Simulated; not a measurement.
Crystal: SiOs.

```
Os Si
1.0
     2.93779    0.00000    0.00000
     0.00000    2.93779    0.00000
     0.00000    0.00000    2.93779
Os Si
1 1
Cartesian
  0.0000 0.0000 0.0000
  1.4689 1.4689 1.4689
```

The cell comes from a database or a generator and needn't be the stable form of this composition.

Base run:

| Property | Result |
| --- | --- |
| Program | unnamed code |
| Functional | PBEsol |
| Potentials or basis | all-electron LAPW, scalar-relativistic |
| Cutoff | 253 eV |
| Density cutoff | 1012 eV |
| Basis error allowed | 0.001 eV/atom |
| k mesh | 9 × 9 × 9 |
| Occupations | gaussian, width 0.1 eV |
| Spin | no spin polarisation |

Its results: band gap on the k mesh none (metal or under the smearing width); pressure -1.0 GPa.

Question: The run is repeated on the same cell with these changes: functional from PBEsol to LDA; occupations from gaussian, width 0.1 eV to fermi-dirac, width 0.05 eV. What comes out?

Answer: Band gap on the k mesh none (metal or under the smearing width); pressure -5.7 GPa.

Not every run made on this cell is shown here.

Wall-clock times with 2 atoms in the input: PBEsol single point, 19 s; LDA single point, 19 s. They ran on one thread of Intel Xeon at 2.5 GHz (Skylake/Cascade Lake). The times give a sense of scale, and aren't a controlled comparison. The hosts were shared, and the program was a development build.
